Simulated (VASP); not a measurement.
# NaFeAs (P4/nmm) in VASP: settings compared

One crystal, NaFeAs, is run at these levels: LDA, PBEsol; tasks: band structure.

Program: VASP 6.6.1. These are calculated values, not measurements. Logs are shortened: lines on timing, memory, paths and dates and some standing lists are left out, and cuts for length are marked.

## 1. Starting point

It takes space group P4/nmm (No. 129, tetragonal). The conventional cell has a = 3.828 Å, b = 3.828 Å, c = 6.700 Å, α = 90.00°, β = 90.00°, γ = 90.00°. Na (site symmetry 4mm) is surrounded by 5 As at 2.91 to 3.11 Å and 4 Fe at 3.02 Å. Around Fe (site symmetry -4m2) lie 4 As at 2.29 Å. Around As (site symmetry 4mm) lie 4 Fe at 2.29 Å.

The cell is a database's computed one.

## 2. Band structure, LDA, collinear spin, ferromagnetic start

File INCAR:

```
ALGO = Normal
AMIX = 0.2
AMIX_MAG = 0.8
BMIX = 1E-4
BMIX_MAG = 1E-4
EDIFF = 1E-6
ENCUT = 520
GGA = CA
ICORELEVEL = 1
ISIF = 2
ISMEAR = 1
ISPIN = 2
KPAR = 2
LASPH = T
LCHARG = F
LMAXMIX = 4
LORBIT = 11
LREAL = F
LWAVE = F
MAGMOM = 0 0 4 4 0 0
NBANDS = 33
NELM = 150
PREC = Accurate
SIGMA = 0.1
```

File KPOINTS:

```
k-points
0
Gamma
  10 10 6
```

File POSCAR:

```
NaFeAs                                  
1.0
    3.8283787198      0.0000000000      0.0000000000
    0.0000000000      3.8283787198      0.0000000000
    0.0000000000      0.0000000000      6.7000928314
  Na              Fe              As            
     2     2     2
Direct
     0.0000000000000000    0.5000000000000000    0.3485097646856060
     0.5000000000000000    0.0000000000000000    0.6514902353143941
     1.0000000000000000    0.0000000000000000    0.0000000000000000
     0.5000000000000000    0.5000000000000000    0.0000000000000000
     0.5000000000000000    0.0000000000000000    0.1879111826874746
     0.0000000000000000    0.5000000000000000    0.8120888173125254
```

File KPOINTS_OPT:

```
explicit points
141
Reciprocal
 0.0000000000  0.0000000000  0.0000000000 1
 0.0000000000  0.0357142857  0.0000000000 1
 0.0000000000  0.0714285714  0.0000000000 1
 0.0000000000  0.1071428571  0.0000000000 1
 0.0000000000  0.1428571429  0.0000000000 1
 0.0000000000  0.1785714286  0.0000000000 1
[... 133 lines left out ...]
 0.0000000000  0.5000000000  0.0000000000 1
 0.0000000000  0.0000000000  0.5000000000 1
```

Potentials or basis: VASP PAW LDA potentials, release 64 (Na_pv, Fe, As).

Run with:

```console
$ cat potpaw_LDA.64/Na_pv/POTCAR potpaw_LDA.64/Fe/POTCAR potpaw_LDA.64/As/POTCAR > POTCAR
$ mpirun -np 2 vasp_std > vasp.out
```

OUTCAR:

```text
AMIX = 0.2
   AMIX_MAG = 0.8
   EDIFF = 1E-6
   ENCUT = 520
   GGA = CA
   ISIF = 2
   ISMEAR = 1
   ISPIN = 2
   LASPH = T
   LORBIT = 11
   LREAL = F
   NELM = 150
   PREC = Accurate

 ion  position               nearest neighbor table
   1  0.000  0.500  0.349-
   2  0.500  0.000  0.651-
   3  0.000  0.000  0.000-   5 2.29   6 2.29   6 2.29   5 2.29   4 2.71   4 2.71   4 2.71   4 2.71

   4  0.500  0.500  0.000-   5 2.29   6 2.29   5 2.29   6 2.29   3 2.71   3 2.71   3 2.71   3 2.71

   5  0.500  0.000  0.188-   3 2.29   4 2.29   4 2.29   3 2.29
   6  0.000  0.500  0.812-   3 2.29   4 2.29   3 2.29   4 2.29

  LATTYP: Found a simple tetragonal cell.
 ALAT       =     3.8283787198
 C/A-ratio  =     1.7501123378

  Lattice vectors:

 A1 = (   3.8283787198,   0.0000000000,   0.0000000000)
 A2 = (   0.0000000000,   3.8283787198,   0.0000000000)
 A3 = (   0.0000000000,   0.0000000000,   6.7000928314)

Analysis of symmetry for initial positions (statically):
=====================================================================
 Subroutine PRICEL returns:
 Original cell was already a primitive cell.

 Routine SETGRP: Setting up the symmetry group for a
 simple tetragonal supercell.

 Subroutine GETGRP returns: Found 16 space group operations
 (whereof  8 operations were pure point group operations)
 out of a pool of 16 trial point group operations.

The static configuration has the point symmetry D_2d.
 The point group associated with its full space group is D_4h.

Analysis of symmetry for dynamics (positions and initial velocities):
=====================================================================
 Subroutine PRICEL returns:
 Original cell was already a primitive cell.

 Routine SETGRP: Setting up the symmetry group for a
 simple tetragonal supercell.

 Subroutine GETGRP returns: Found 16 space group operations
 (whereof  8 operations were pure point group operations)
 out of a pool of 16 trial point group operations.

The dynamic configuration has the point symmetry D_2d.
 The point group associated with its full space group is D_4h.

Analysis of structural, dynamic, and magnetic symmetry:
=====================================================================
 Subroutine PRICEL returns:
 Original cell was already a primitive cell.

 Routine SETGRP: Setting up the symmetry group for a
 simple tetragonal supercell.

 Subroutine GETGRP returns: Found 16 space group operations
 (whereof  8 operations were pure point group operations)
 out of a pool of 16 trial point group operations.

The overall configuration has the point symmetry D_2d.
 The point group associated with its full space group is D_4h.

 Subroutine INISYM returns: Found 16 space group operations
 (whereof  8 operations are pure point group operations),
 and found     1 'primitive' translations

----------------------------------------------------------------------------------------

                                     Primitive cell

  volume of cell :      98.1998

  direct lattice vectors                    reciprocal lattice vectors
     3.828378720  0.000000000  0.000000000     0.261207178  0.000000000  0.000000000
     0.000000000  3.828378720  0.000000000     0.000000000  0.261207178  0.000000000
     0.000000000  0.000000000  6.700092831     0.000000000  0.000000000  0.149251663

  length of vectors
     3.828378720  3.828378720  6.700092831     0.261207178  0.261207178  0.149251663

  position of ions in fractional coordinates (direct lattice)
     0.000000000  0.500000000  0.348509765
     0.500000000  0.000000000  0.651490235
     0.000000000  0.000000000  0.000000000
     0.500000000  0.500000000  0.000000000
     0.500000000  0.000000000  0.187911183
     0.000000000  0.500000000  0.812088817

  ion indices of the primitive-cell ions
   primitive index   ion index
                 1           1
                 2           2
                 3           3
                 4           4
                 5           5
                 6           6

[... 55 lines left out ...]

 E-fermi :   4.5523     XC(G=0): -10.5137

 val. band max:        4.5432032811   @ k =   0.1000   0.1000   0.5000
 cond. band min:       4.5559698311   @ k =   0.4000   0.4000   0.1667
 fundamental gap:      0.0127665501
 Fermi energy:         4.5523295312

 spin component 1

 k-point     1 :       0.0000    0.0000    0.0000
  band No.  band energies     occupation
      1     -19.6879      1.00000
      2     -19.6879      1.00000
      3     -19.6633      1.00000
      4     -19.6601      1.00000
      5     -19.6601      1.00000
      6     -19.6319      1.00000
[... 24 lines left out ...]
     31      11.5421      0.00000
     32      13.5411      0.00000
[... 774 lines left out ...]
      2     -19.6844      1.00000
      3     -19.6782      1.00000
      4     -19.6619      1.00000
      5     -19.6513      1.00000
      6     -19.6310      1.00000
[... 24 lines left out ...]
     31      12.0436      0.00000
     32      13.5847      0.00000

 [... further k-points ...]

 spin component 2

 k-point     1 :       0.0000    0.0000    0.0000
  band No.  band energies     occupation
      1     -19.6879      1.00000
      2     -19.6879      1.00000
      3     -19.6633      1.00000
      4     -19.6601      1.00000
      5     -19.6601      1.00000
      6     -19.6319      1.00000
[... 24 lines left out ...]
     31      11.5418      0.00000
     32      13.5407      0.00000
[... 774 lines left out ...]
      2     -19.6844      1.00000
      3     -19.6782      1.00000
      4     -19.6619      1.00000
      5     -19.6513      1.00000
      6     -19.6310      1.00000
[... 24 lines left out ...]
     31      12.0434      0.00000
     32      13.5844      0.00000

 [... further k-points ...]

 [bands above 32 left out]

------------------------ aborting loop because EDIFF is reached ----------------------------------------

  FORCE on cell =-STRESS in cart. coord.  units (eV):
  Direction    XX          YY          ZZ          XY          YZ          ZX
  --------------------------------------------------------------------------------------
  -------------------------------------------------------------------------------------
  Total        0.0177416      0.0177416      0.0305864      0.0000000      0.0000000     -0.0000000
  in kB        0.2894628      0.2894628      0.4990322      0.0000000      0.0000000     -0.0000000
  external PRESSURE =       0.3593193 kB  Pullay stress =       0.0000000 kB

 VOLUME and BASIS-vectors are now :
 -----------------------------------------------------------------------------
  energy-cutoff  :      520.00
  volume of cell :       98.20
      direct lattice vectors                 reciprocal lattice vectors
     3.828378720  0.000000000  0.000000000     0.261207178  0.000000000  0.000000000
     0.000000000  3.828378720  0.000000000     0.000000000  0.261207178  0.000000000
     0.000000000  0.000000000  6.700092831     0.000000000  0.000000000  0.149251663

 POSITION                                       TOTAL-FORCE (eV/Angst)
 -----------------------------------------------------------------------------------
      0.00000      1.91419      2.33505         0.000000      0.000000     -0.000496
      1.91419      0.00000      4.36505         0.000000      0.000000      0.000496
      0.00000      0.00000      0.00000        -0.000000     -0.000000      0.000000
      1.91419      1.91419      0.00000        -0.000000      0.000000      0.000000
      1.91419      0.00000      1.25902        -0.000000      0.000000      0.001012
      0.00000      1.91419      5.44107        -0.000000     -0.000000     -0.001012
 -----------------------------------------------------------------------------------
    total drift:                                0.000000      0.000000      0.000000

  FREE ENERGIE OF THE ION-ELECTRON SYSTEM (eV)
  ---------------------------------------------------
  free  energy   TOTEN  =       -34.4973862123 eV

  energy  without entropy=      -34.4951793380  energy(sigma->0) =      -34.49665059

 total charge

# of ion       s       p       d       tot
------------------------------------------
    1        0.081   6.003   0.000   6.084
    2        0.081   6.003   0.000   6.084
    3        0.434   0.529   6.567   7.531
    4        0.434   0.529   6.567   7.531
    5        1.208   1.639   0.086   2.933
    6        1.208   1.639   0.086   2.933
--------------------------------------------------
tot          3.446  16.343  13.307  33.096

 magnetization (x)

# of ion       s       p       d       tot
------------------------------------------
    1        0.000   0.000   0.000   0.000
    2        0.000   0.000   0.000   0.000
    3       -0.000  -0.000  -0.003  -0.003
    4       -0.000  -0.000  -0.003  -0.003
    5        0.000   0.000  -0.000   0.000
    6        0.000   0.000  -0.000   0.000
--------------------------------------------------
tot          0.000   0.000  -0.005  -0.005
```

It took 4.4 min on 2 MPI ranks of Intel Xeon 6975P-C (Granite Rapids), shared host; peak memory 0.7 GiB.

Results:

| Item | Value |
| --- | --- |
| Free energy | -34.4974 eV |
| Pressure | 0.0 GPa |
| Band gap along the path | none (metal or under the smearing width) |
| Net moment | -0.01 μB per cell |
| Valence electrons inside the program's atomic spheres | Na 6.08; Fe 7.53; As 2.93 |

Levels at the corners of the path, in eV from the Fermi level:
Spin up:
```
point  band 18  band 19  band 20  band 21  band 22  band 23
    Γ     0.08     0.23     0.23     0.80     1.83     2.05
    X    -1.03    -0.58    -0.58     0.66     0.66     2.27
    X    -1.03    -0.58    -0.58     0.66     0.66     2.27
    M    -1.65    -0.44    -0.44    -0.20    -0.20     1.02
    M    -1.65    -0.44    -0.44    -0.20    -0.20     1.02
    Γ     0.08     0.23     0.23     0.80     1.83     2.05
    Γ     0.08     0.23     0.23     0.80     1.83     2.05
    Z     0.01     0.08     0.25     0.25     0.80     2.92
    Z     0.01     0.08     0.25     0.25     0.80     2.92
    R    -0.99    -0.78    -0.78     1.63     1.63     2.30
    R    -0.99    -0.78    -0.78     1.63     1.63     2.30
    A    -1.56    -0.60    -0.60    -0.20    -0.20     1.17
    A    -1.56    -0.60    -0.60    -0.20    -0.20     1.17
    Z     0.01     0.08     0.25     0.25     0.80     2.92
    X    -1.03    -0.58    -0.58     0.66     0.66     2.27
    R    -0.99    -0.78    -0.78     1.63     1.63     2.30
    M    -1.65    -0.44    -0.44    -0.20    -0.20     1.02
    A    -1.56    -0.60    -0.60    -0.20    -0.20     1.17
```
Spin down:
```
point  band 18  band 19  band 20  band 21  band 22  band 23
    Γ     0.07     0.22     0.22     0.79     1.83     2.05
    X    -1.03    -0.58    -0.58     0.66     0.66     2.27
    X    -1.03    -0.58    -0.58     0.66     0.66     2.27
    M    -1.65    -0.44    -0.44    -0.20    -0.20     1.02
    M    -1.65    -0.44    -0.44    -0.20    -0.20     1.02
    Γ     0.07     0.22     0.22     0.79     1.83     2.05
    Γ     0.07     0.22     0.22     0.79     1.83     2.05
    Z     0.01     0.07     0.25     0.25     0.79     2.92
    Z     0.01     0.07     0.25     0.25     0.79     2.92
    R    -0.99    -0.78    -0.78     1.63     1.63     2.29
    R    -0.99    -0.78    -0.78     1.63     1.63     2.29
    A    -1.56    -0.60    -0.60    -0.20    -0.20     1.17
    A    -1.56    -0.60    -0.60    -0.20    -0.20     1.17
    Z     0.01     0.07     0.25     0.25     0.79     2.92
    X    -1.03    -0.58    -0.58     0.66     0.66     2.27
    R    -0.99    -0.78    -0.78     1.63     1.63     2.29
    M    -1.65    -0.44    -0.44    -0.20    -0.20     1.02
    A    -1.56    -0.60    -0.60    -0.20    -0.20     1.17
```

Core levels (eV, on the scale of the bands):
```tsv
atom	levels
1 Na	1s -1017.5, 2s -47.1
2 Na	1s -1017.5, 2s -47.1
3 Fe	1s -6952.5, 2s -804.2, 2p -685.2, 3s -80.9, 3p -47.6
4 Fe	1s -6952.5, 2s -804.2, 2p -685.2, 3s -80.9, 3p -47.6
5 As	1s -11648.1, 2s -1469.6, 2p -1289.9, 3s -178.5, 3p -122.8, 3d -30.5
6 As	1s -11648.1, 2s -1469.6, 2p -1289.9, 3s -178.5, 3p -122.8, 3d -30.5
```

Caveat: the starting moments collapsed, and a magnetic state may lie lower.

## 3. Band structure, PBEsol, collinear spin, ferromagnetic start

This run uses another cell than the first one, of 17.09 Å³/atom, 1.044 times its volume.

File INCAR:

```
PREC = Accurate
ENCUT = 520
EDIFF = 1E-7
ISMEAR = 1
SIGMA = 0.1
LREAL = F
LASPH = T
NELM = 150
ALGO = Normal
ISIF = 2
LWAVE = F
LCHARG = F
ISPIN = 2
MAGMOM = 0 0 4 4 0 0
LORBIT = 11
LMAXMIX = 4
GGA = PS
NBANDS = 33
AMIX = 0.2
BMIX = 1E-4
AMIX_MAG = 0.8
BMIX_MAG = 1E-4
ICORELEVEL = 1
KPAR = 2
```

File KPOINTS:

```
regular mesh
0
Gamma
  10 10 6
```

File POSCAR:

```
NaFeAs                                  
1.0
    3.8673542165      0.0000000000      0.0000000000
    0.0000000000      3.8673542165      0.0000000000
    0.0000000000      0.0000000000      6.8549880575
  Na              Fe              As            
     2     2     2
Direct
     0.0000000000000000    0.5000000000000000    0.3478444715975687
     0.5000000000000000    0.0000000000000000    0.6521555284024314
     0.0000000000000000    0.0000000000000000    0.0000000000000000
     0.5000000000000000    0.5000000000000000    0.0000000000000000
     0.5000000000000000    0.0000000000000000    0.1852177729632812
     0.0000000000000000    0.5000000000000000    0.8147822270367189
```

KPOINTS_OPT is that of step 2.

Potentials or basis: VASP PAW PBE potentials, release 64 (Na_pv, Fe, As).

Run with:

```console
$ cat potpaw_PBE.64/Na_pv/POTCAR potpaw_PBE.64/Fe/POTCAR potpaw_PBE.64/As/POTCAR > POTCAR
$ mpirun -np 2 vasp_std > vasp.out
```

It took 8.6 min on 2 MPI ranks of Intel Xeon Platinum 8488C (Sapphire Rapids), shared host; peak memory 0.79 GiB.

It converged, with:

| Item | Value |
| --- | --- |
| Free energy | -32.6882 eV |
| Pressure | 0.0 GPa |
| Largest force | 0.004 eV/Å |
| Band gap along the path | none (metal or under the smearing width) |
| Net moment | 0.13 μB per cell |
| Site moments | Na -0.00; Fe +0.07; As -0.00 μB |
| Valence electrons inside the program's atomic spheres | Na 6.07; Fe 7.45; As 2.90 |

Forces on the atoms (eV/Å):
```
Na   0.000  0.000 -0.003
Na   0.000  0.000  0.003
Fe   0.000  0.000  0.000
Fe   0.000  0.000  0.000
As   0.000  0.000 -0.004
As   0.000  0.000  0.004
```

Levels at the corners of the path, in eV from the Fermi level:
Spin up:
| point | band 17 | band 18 | band 19 | band 20 | band 21 | band 22 | band 23 | band 24 |
| --- | --- | --- | --- | --- | --- | --- | --- | --- |
| Γ | -0.65 | 0.00 | 0.20 | 0.20 | 0.74 | 1.74 | 1.82 | 3.10 |
| X | -1.04 | -1.04 | -0.59 | -0.59 | 0.61 | 0.61 | 2.18 | 2.18 |
| X | -1.04 | -1.04 | -0.59 | -0.59 | 0.61 | 0.61 | 2.18 | 2.18 |
| M | -1.60 | -1.60 | -0.48 | -0.48 | -0.22 | -0.22 | 0.96 | 0.96 |
| M | -1.60 | -1.60 | -0.48 | -0.48 | -0.22 | -0.22 | 0.96 | 0.96 |
| Γ | -0.65 | 0.00 | 0.20 | 0.20 | 0.74 | 1.74 | 1.82 | 3.10 |
| Γ | -0.65 | 0.00 | 0.20 | 0.20 | 0.74 | 1.74 | 1.82 | 3.10 |
| Z | -0.39 | -0.03 | 0.00 | 0.22 | 0.22 | 0.74 | 2.83 | 2.83 |
| Z | -0.39 | -0.03 | 0.00 | 0.22 | 0.22 | 0.74 | 2.83 | 2.83 |
| R | -0.99 | -0.99 | -0.77 | -0.77 | 1.53 | 1.53 | 2.20 | 2.20 |
| R | -0.99 | -0.99 | -0.77 | -0.77 | 1.53 | 1.53 | 2.20 | 2.20 |
| A | -1.51 | -1.51 | -0.62 | -0.62 | -0.22 | -0.22 | 1.09 | 1.09 |
| A | -1.51 | -1.51 | -0.62 | -0.62 | -0.22 | -0.22 | 1.09 | 1.09 |
| Z | -0.39 | -0.03 | 0.00 | 0.22 | 0.22 | 0.74 | 2.83 | 2.83 |
| X | -1.04 | -1.04 | -0.59 | -0.59 | 0.61 | 0.61 | 2.18 | 2.18 |
| R | -0.99 | -0.99 | -0.77 | -0.77 | 1.53 | 1.53 | 2.20 | 2.20 |
| M | -1.60 | -1.60 | -0.48 | -0.48 | -0.22 | -0.22 | 0.96 | 0.96 |
| A | -1.51 | -1.51 | -0.62 | -0.62 | -0.22 | -0.22 | 1.09 | 1.09 |
Spin down:
```
point  band 16  band 17  band 18  band 19  band 20  band 21  band 22  band 23  band 24  band 25
    Γ    -0.69    -0.61     0.12     0.25     0.25     0.79     1.76     1.82     3.13     3.13
    X    -1.17    -0.95    -0.95    -0.54    -0.54     0.65     0.65     2.21     2.21     4.42
    X    -1.17    -0.95    -0.95    -0.54    -0.54     0.65     0.65     2.21     2.21     4.42
    M    -1.78    -1.56    -1.56    -0.38    -0.38    -0.16    -0.16     1.00     1.00     3.08
    M    -1.78    -1.56    -1.56    -0.38    -0.38    -0.16    -0.16     1.00     1.00     3.08
    Γ    -0.69    -0.61     0.12     0.25     0.25     0.79     1.76     1.82     3.13     3.13
    Γ    -0.69    -0.61     0.12     0.25     0.25     0.79     1.76     1.82     3.13     3.13
    Z    -0.58    -0.37     0.00     0.12     0.27     0.27     0.79     2.86     2.86     4.07
    Z    -0.58    -0.37     0.00     0.12     0.27     0.27     0.79     2.86     2.86     4.07
    R    -1.17    -0.92    -0.92    -0.72    -0.72     1.57     1.57     2.23     2.23     2.57
    R    -1.17    -0.92    -0.92    -0.72    -0.72     1.57     1.57     2.23     2.23     2.57
    A    -1.61    -1.47    -1.47    -0.52    -0.52    -0.16    -0.16     1.13     1.13     4.01
    A    -1.61    -1.47    -1.47    -0.52    -0.52    -0.16    -0.16     1.13     1.13     4.01
    Z    -0.58    -0.37     0.00     0.12     0.27     0.27     0.79     2.86     2.86     4.07
    X    -1.17    -0.95    -0.95    -0.54    -0.54     0.65     0.65     2.21     2.21     4.42
    R    -1.17    -0.92    -0.92    -0.72    -0.72     1.57     1.57     2.23     2.23     2.57
    M    -1.78    -1.56    -1.56    -0.38    -0.38    -0.16    -0.16     1.00     1.00     3.08
    A    -1.61    -1.47    -1.47    -0.52    -0.52    -0.16    -0.16     1.13     1.13     4.01
```

Core levels (eV, on the scale of the bands):
| atom | levels |
| --- | --- |
| 1 Na | 1s -1025.0, 2s -48.1 |
| 2 Na | 1s -1025.0, 2s -48.1 |
| 3 Fe | 1s -6987.3, 2s -808.4, 2p -687.2, 3s -82.2, 3p -48.3 |
| 4 Fe | 1s -6987.3, 2s -808.4, 2p -687.2, 3s -82.2, 3p -48.3 |
| 5 As | 1s -11707.6, 2s -1476.2, 2p -1293.0, 3s -180.3, 3p -123.7, 3d -30.7 |
| 6 As | 1s -11707.6, 2s -1476.2, 2p -1293.0, 3s -180.3, 3p -123.7, 3d -30.7 |

Caveat: the PAW data sets were made with another functional, which shifts forces and pressure a little; the moment fell far below its start of 4 μB, so a state of higher moment may lie lower in energy.
